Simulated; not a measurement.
A run of the program is set up as follows.

input.yaml

```yaml
crystal:
  lattice:
    - [1.50659145, 0.8698309792, 5.3990454898]
    - [-1.50659145, 0.8698309792, 5.3990454898]
    - [0.0, -1.7396619584, 5.3990454898]
  atoms:
    - { symbol: Ti, position: [0.5, 0.5, 0.5] }
    - { symbol: Na, position: [0.0, 0.0, 0.0] }
    - { symbol: O, position: [0.23619639, 0.23619639, 0.23619639] }
    - { symbol: O, position: [0.76380361, 0.76380361, 0.76380361] }
hamiltonian:
  xc: pbe
  pseudopotentials: { kind: paw }
kpoints:
  mp_grid: { grid: [10, 10, 10] }
scf:
  occupations: { method: gaussian, width: 0.023 }
output:
  forces: true
  stress: true
  eigenvalues: true
  write_density: true
  write_potential: true
  elf: true
  volumetric_format: npy
```

Potentials or basis: built-in PAW.

Command:

```console
$ dft run input.yaml --threads 2 --pin off --max-ram 5632MiB --backend cpu --events-out ev --progress --plain --runs-dir out
```

Task: Predict the largest force.

Result: 0.212 eV/Å.

Task: What does it give for the band gap on the k mesh?

Result: None (metal or under the smearing width).

Task: Estimate the pressure.

Result: 1.8 GPa.

Stress tensor (GPa, compression positive):
```
-0.31  0.00  0.00
 0.00 -0.31  0.00
 0.00  0.00  6.14
```

Caveat: the pressure holds a Pulay correction of +0.6 GPa for the finite cutoff; an odd number of electrons without spin polarisation forces a metal; a magnetic or distorted state may lie lower; semilocal functionals often make such compounds metallic where correlation or magnetic order opens a gap, which also shifts bond lengths.
